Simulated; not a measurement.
A plane-wave DFT run (scalar-relativistic PAW potentials unless the input names others): input and command.

```yaml
crystal:
  lattice:
    - [3.159740063, 0.0, 0.0]
    - [-1.5798700315, 2.7911434672, 0.0]
    - [0.0, 0.0, 32.2905332489]
  atoms:
    - { symbol: S, position: [0.3333333333, 0.6666666667, 0.451202317] }
    - { symbol: W, position: [0.6666666667, 0.3333333333, 0.5000058821] }
    - { symbol: S, position: [0.3333333333, 0.6666666667, 0.5488105816] }
  periodic: [true, true, false]
basis:
  ecutwfc: "30 meV"
kpoints:
  mp_grid: { grid: [12, 12, 1] }
hamiltonian:
  xc: pbe
  dispersion: d3bj
scf:
  occupations: { method: gaussian, width: 0.02 }
  max_iter: 100
output:
  forces: true
  eigenvalues: true
  stress: true
relax:
  adjacent_minimum: "off"
  f_tol: 0.01
  max_steps: 40
```

```bash
dft run input.yaml --threads 1 --pin off --max-ram 2560MiB --backend cpu --events-out ev --progress --plain --runs-dir out
```

Question: Will this input run?

Answer: The program refuses it, because of a cutoff in the wrong unit (basis.ecutwfc: 420 → "30 meV"). With the sound run's settings it is accepted.

Abridged log:
```
Error: inconsistent input (basis.ecutwfc, kpoints): the smallest per-k basis holds n_pw = 0 plane waves (k-point 1, counted from 0 among those solved) but the deck needs at least 14 band(s) per channel, and no run solves more bands than the smallest per-k basis has plane waves; raise basis.ecutwfc until the smallest per-k basis, which caps the automatic band count, holds at least 14 plane waves
```